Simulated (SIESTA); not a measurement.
SnSeS under changes of volume

One of the cells (25.975 Å³/atom); the others are scaled copies at fixed shape and fractional positions:

```
Sn Se S
1.0
     3.76020    0.00000    0.00000
    -1.88010    3.25643    0.00000
     0.00000    0.00000    6.36403
Sn Se S
1 1 1
Direct
  0.33333 0.66667 0.00765
  0.00000 0.00000 0.75771
  0.66667 0.33333 0.23464
```

The cell comes from a database or a generator and needn't be the stable form of this composition.

```yaml
Program: SIESTA 5.4.2
Functional: LDA
Potentials_or_basis: PseudoDojo 0.4 standard (LDA files)
Basis: DZP (energy shift 0.003 Ry; two zetas on semicore shells)
Grid_cutoff: 500 Ry
Energy_shift: 0.003 Ry
k_mesh: 8 × 8 × 4
Occupations: fermi-dirac, width 0.05 eV
Spin: no spin polarisation
```

```csv
volume (Å³/atom),energy over the lowest point (meV/atom),pressure (GPa),gap on the mesh (eV),largest force (eV/Å)
24.417,14.98,4.1,1.01,1.114
24.936,4.76,2.3,0.98,0.858
25.456,0.00,0.7,0.94,0.627
25.975,0.07,-0.7,0.90,0.420
26.495,4.43,-2.0,0.86,0.225
27.015,12.59,-3.0,0.83,0.189
27.534,?,?,?,?
```

Problem. What does the run at 27.534 Å³/atom give?

Solution. Energy over the lowest point 24.12 meV/atom; pressure -4.0 GPa; gap on the mesh 0.79 eV; largest force 0.293 eV/Å.

Worked out: A Birch-Murnaghan fit of order 3 (a polynomial in V^(-2/3)) to the other rows has its minimum at 25.70 Å³/atom with B0 = V·E''(V) = 70 GPa and B' = 5.0 at fixed shape and positions, which overstates the stiffness. It gives 24.08 meV/atom at 27.534 Å³/atom, against the run's 24.12, and -dE/dV = -4.0 GPa, against -4.0. A straight line through the other rows of the gap, of slope -1.84 eV per unit of ln V, extrapolates to 0.79 eV, against the run's 0.79.

Energies are extrapolated to zero smearing.

Caveats: spin-orbit coupling is left out, which moves the levels of the heavy elements; the basis of atomic orbitals isn't converged, which shifts pressures, moduli and gaps; forces of over 1 eV/Å show positions far from the minimum, so gaps and moduli don't describe the material at rest (some runs).

A mesh can miss the band edges.

Run times: 7 timed runs behind this (LDA single point; inputs of 3 atoms) needed 43 to 48 s of wall time each (median 45 s), on one thread of Arm Neoverse V1. Launch command of the longest: `siesta SnSeS.fdf > SnSeS.out 2>&1`. The hosts were shared with other jobs, which can slow a run.
